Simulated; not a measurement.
**Zr under changes of volume**

One of the cells (23.719 Å³/atom); the others are scaled copies at fixed shape and fractional positions:

```
Zr
1.0
    -1.81000    1.81000    1.81000
     1.81000   -1.81000    1.81000
     1.81000    1.81000   -1.81000
Zr
1
Direct
  0.00000 0.00000 0.00000
```

This isn't the form of Zr at room conditions, which is hcp.

| Quantity | Value |
| --- | --- |
| Program | unnamed code |
| Functional | PBEsol |
| Potentials or basis | built-in PAW |
| Cutoff | 420 eV (not typed: the program's choice for these potentials) |
| k mesh | 10 × 10 × 10 |
| Occupations | fermi-dirac, width 0.05 eV |
| Spin | no spin polarisation |

| volume (Å³/atom) | energy over the lowest point (meV/atom) | pressure (GPa) |
| --- | --- | --- |
| 22.296 | 0.00 | -2.4 |
| 22.770 | 10.14 | -4.1 |
| 23.245 | ? | ? |
| 23.719 | 44.14 | -7.0 |
| 24.193 | 67.02 | -8.3 |
| 24.668 | 93.45 | -9.5 |
| 25.142 | 123.27 | -10.6 |

Question: What does the run at 23.245 Å³/atom give?

Answer: Energy over the lowest point 25.06 meV/atom; pressure -5.6 GPa.

Worked out: A Birch-Murnaghan fit of order 3 (a polynomial in V^(-2/3)) to the other rows has no minimum within the range. It gives 25.04 meV/atom at 23.245 Å³/atom, against the run's 25.06, and -dE/dV = -5.7 GPa, against -5.6.

Energies are extrapolated to zero smearing.

Caveats: the PAW data sets come from PBE, with cores solved anew for the run's functional, which leaves a small shift of forces and pressure.

Run times: 7 timed runs behind this (PBEsol single point) needed 0.59 to 0.75 s of wall time each (median 0.6 s), on 2 threads of Arm Neoverse V1. Launch command: `dft run input.yaml --threads 2 --pin off --max-ram 5632MiB --backend cpu --events-out ev --progress --plain --runs-dir out`. The hosts were shared with other jobs. The program was a development build.
